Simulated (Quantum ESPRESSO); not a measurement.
**NbB2: equation of state with PBE**

NbB2:

```
Nb B
1.0
     3.08600    0.00000    0.00000
    -1.54300    2.67255    0.00000
     0.00000    0.00000    3.30600
Nb B
1 2
Direct
  0.00000 0.00000 0.00000
  0.66667 0.33333 0.50000
  0.33333 0.66667 0.50000
```

| Item | Value |
| --- | --- |
| Program | Quantum ESPRESSO 7.5 |
| Task | equation of state |
| Functional | PBE |
| Potentials or basis | SSSP 1.3 efficiency PBE |
| Cutoff | 748 eV |
| Density cutoff | 5987 eV |
| k mesh | 10 × 10 × 8 |
| Occupations | fermi-dirac, width 0.05 eV |
| Spin | no spin polarisation |

```yaml
Equilibrium_volume: 9.29 Å³/atom
Bulk_modulus_at_fixed_shape_and_positions: 288 GPa
Pressure_derivative_of_the_bulk_modulus: 4.0
```

Energy against volume, from the lowest point:
```tsv
volume (Å³/atom)	energy (meV/atom)
8.543	61.04
8.725	33.58
8.907	14.79
9.089	3.84
9.271	0.00
9.452	2.61
9.634	11.06
```

All runs of the series together: 5.3 min on 1 thread of Intel(R) Xeon(R) Platinum 8375C CPU @ 2.90GHz (Ice Lake), with other jobs on the host.

Caveat: the cell was scaled at fixed shape and fractional positions, which overstates the stiffness of a crystal with free parameters, most of all of layers and chains.
